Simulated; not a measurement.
## Li2CdSnS4, a database entry at a rescaled volume

```yaml
crystal:
  lattice:
    - [7.92336, 0.00000, 0.00000]
    - [0.00000, 6.94025, 0.00000]
    - [0.00000, 0.00000, 6.46238]
  atoms:
    - { symbol: Sn, position: [0.50000, 0.16993, 0.80797] }
    - { symbol: Sn, position: [0.00000, 0.83007, 0.30797] }
    - { symbol: Cd, position: [0.50000, 0.84284, 0.30459] }
    - { symbol: Cd, position: [0.00000, 0.15716, 0.80459] }
    - { symbol: S, position: [0.50000, 0.18476, 0.17540] }
    - { symbol: S, position: [0.00000, 0.81524, 0.67540] }
    - { symbol: S, position: [0.50000, 0.84406, 0.69730] }
    - { symbol: S, position: [0.00000, 0.15594, 0.19730] }
    - { symbol: S, position: [0.25928, 0.33680, 0.68060] }
    - { symbol: S, position: [0.24072, 0.66320, 0.18060] }
    - { symbol: S, position: [0.74072, 0.33680, 0.68060] }
    - { symbol: S, position: [0.75928, 0.66320, 0.18060] }
    - { symbol: Li, position: [0.24530, 0.33240, 0.30400] }
    - { symbol: Li, position: [0.25470, 0.66760, 0.80400] }
    - { symbol: Li, position: [0.75470, 0.33240, 0.30400] }
    - { symbol: Li, position: [0.74530, 0.66760, 0.80400] }
```

Single point with r2SCAN, no spin polarisation. Cutoff 500 eV, PAW datasets, 4×4×4 Γ-centred k mesh, fermi-dirac filling (width 0.1 eV).

**Contacts.** Sn–S at 2.37 Å: least valence density 0.61 e/Å³ and ELF 0.48 there. S–Li at 2.40 Å: least valence density 0.13 e/Å³ and ELF 0.04 there, a closed-shell (ionic or weak) contact. Cd–S at 2.52 Å: least valence density 0.42 e/Å³ and ELF 0.22 there. Both are smooth PAW fields, read partly inside the augmentation spheres.
**Formation energy.** -1.01 eV an atom against the elements' usual phases (free molecules for gases, crystals otherwise, with no correction for O₂ or N₂), so it is bound against them; other compounds may still compete. Relaxing would lower it.
**Band edges.** Within 0.7 eV of the edges, the states project mainly on S p (96 %) below the gap and on S p (41 %) and Sn s (29 %) above it.
**Charges.** Bader charges in e: Li +0.88, Cd +0.95, Sn +1.66, S -1.09. In the mean Sn gives up most and S takes most.
**Electronic structure.** The gap is 2.61 eV, direct at the points sampled.

Origin: a database entry at a rescaled volume. 

Time and hardware: the run behind this (16 atoms in its input) needed 5 min of wall time on one thread (processor not recorded). The program was a development build.
